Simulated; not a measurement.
# Pressure series of CdSe (P6_3mc)

```
CELL_PARAMETERS angstrom
4.34004 0.00000 0.00000
-2.17002 3.75859 0.00000
0.00000 0.00000 7.07774
ATOMIC_POSITIONS crystal
Cd 0.33333 0.66667 0.00454
Cd 0.66667 0.33333 0.50454
Se 0.33333 0.66667 0.38046
Se 0.66667 0.33333 0.88046
```

This is the zero-pressure cell under r²SCAN. Cell and atoms are relaxed by PAW (default files of the program, cutoff 500 eV, stress met within about 0.05 GPa) at each pressure, in this structure whether or not another phase would take over; P is the pressure reached, less that of this cell. Levels come from r²SCAN, PAW on the program's default frozen-core files (fitted under PBE), scalar-relativistic; k mesh 6×6×4, fixed occupations, cutoff 500 eV. Conduction levels are in eV over the valence top (at Γ), at fixed fractional wave vectors.

```csv
P (GPa),V/V₀,c/a,Γ,A ∥ z,L (oblique)
-2.04,1.0449,1.6296,1.001,2.685,3.307
0.00,1.0000,1.6308,1.104,2.788,3.340
1.99,?,?,?,?,?
3.98,0.9357,1.6329,1.259,2.933,3.365
6.98,0.8990,1.6364,1.346,3.014,3.360
9.98,0.8685,1.6411,1.417,3.081,3.344
14.97,0.8271,1.6588,1.491,3.183,3.276
```

Question: Fit the third-order Birch-Murnaghan equation to the rows shown.

Answer: With f = [(V₀/V)^(2/3) − 1]/2, the normalised pressure F = P/[3f(1 + 2f)^(5/2)] is 50.7 GPa at f = -0.0144, 52.4 GPa at f = 0.0226, 52.9 GPa at f = 0.0368, 53.4 GPa at f = 0.0493, 53.9 GPa at f = 0.0674. The line F = B₀[1 + (3/2)(B′ − 4)f] gives B₀ = 51.4 GPa and B′ = 4.5.

Question: What are the volume deformation potentials and pressure coefficients of these levels at zero pressure?

Answer: 

| level | dE/dlnV (eV) | dE/dP = −(dE/dlnV)/B₀ (meV/GPa) | mean slope up to 4.0 GPa (meV/GPa) |
| --- | --- | --- | --- |
| Γ | -2.37 | 46.1 | 38.8 |
| A ∥ z | -2.27 | 44.2 | 36.4 |
| L (oblique) | -0.63 | 12.2 | 6.2 |

dE/dlnV is the slope of a cubic fit in ln V at V₀. The last column is read from two rows and shows how the slope bends with pressure. A level that another band crosses inside the range is left out of the tables.

Question: Fill the row at 1.99 GPa.

Answer: The fits give V/V₀ = 0.9650 and Γ = 1.188 eV. Computed: V/V₀ = 0.9651, c/a = 1.6314, Γ = 1.188, A ∥ z = 2.867, L (oblique) = 3.358.

Known limits: no other phase was computed; many crystals of this kind change structure within this range, and rows or crossings beyond such a change describe a metastable lattice; frozen-core PAW files fitted under PBE, their cores solved anew for the functional of the run; no spin-orbit coupling on heavy atoms; semilocal gaps are low, and the spacing of valleys can be off by tenths of an eV; levels are read at fixed fractional k, so an edge that moves off these points is missed.

Time and hardware: 14 timed runs behind this (inputs of 4 atoms) took 21 s to 3.8 min of wall time each (median 46 s), on one thread of Arm Neoverse V1 or Intel Xeon Platinum 8375C (Ice Lake). Launch command: `dft run input.yaml --threads 1 --pin off --max-ram 3072MiB --backend cpu --events-out ev --progress --plain --runs-dir out`. The hosts were shared with other jobs. The program was a development build.
